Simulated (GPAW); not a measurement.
In:

```
CELL_PARAMETERS angstrom
-1.62547 1.62547 2.47370
1.62547 -1.62547 2.47370
1.62547 1.62547 -2.47370
ATOMIC_POSITIONS crystal
In 0.00000 0.00000 0.00000
```

- Program: GPAW 26.7.0
- Task: relaxation of cell and atoms
- Functional: PBEsol
- Dispersion: D3
- Potentials or basis: PAW data sets generated in the run's folder for this functional
- Cutoff: 600 eV
- Basis: pw
- k mesh: 10 × 10 × 10
- Occupations: fermi-dirac, width 0.05 eV
- Spin: no spin polarisation

At the start: pressure -2.5 GPa; volume 26.14 Å³/atom.

Q: How do energy, volume and symmetry change on relaxing?

A: Over 6 steps the energy falls by 24.0 meV/atom and the volume is 24.74 Å³/atom (-5.4 %); space group Fm-3m (No. 225, to 0.05 Å).

Step by step:
| step | energy change (eV) | largest force (eV/Å) | pressure (GPa) | volume (Å³) |
| --- | --- | --- | --- | --- |
| 1 | 0.0000 | 0.0000 | -2.48 | 26.14 |
| 2 | -0.0081 | 0.0000 | -1.82 | 25.69 |
| 3 | -0.0189 | 0.0000 | 0.87 | 24.29 |
| 4 | -0.0202 | 0.0000 | 0.55 | 24.43 |
| 5 | -0.0239 | 0.0000 | -0.35 | 24.87 |
| 6 | -0.0240 | 0.0000 | -0.09 | 24.74 |

Final structure:
```cif
data_structure
_symmetry_space_group_name_H-M 'P 1'
_symmetry_Int_Tables_number 1
_cell_length_a 3.2725
_cell_length_b 3.2725
_cell_length_c 3.2725
_cell_angle_alpha 120.107
_cell_angle_beta 120.107
_cell_angle_gamma 89.814
_cell_volume 24.74
loop_
_atom_site_label
_atom_site_type_symbol
_atom_site_fract_x
_atom_site_fract_y
_atom_site_fract_z
_atom_site_occupancy
In1 In 0.00000 0.00000 0.00000 1
```

Caveat: the real-space grid changes only in steps as the cell moves; pairwise dispersion overbinds metals, which lowers pressure and volume.

Run time: the PBEsol+D3 cell relaxation behind this took 81 s (wall time) on one thread of Arm Neoverse V2. The host was shared with other jobs, which can slow a run.
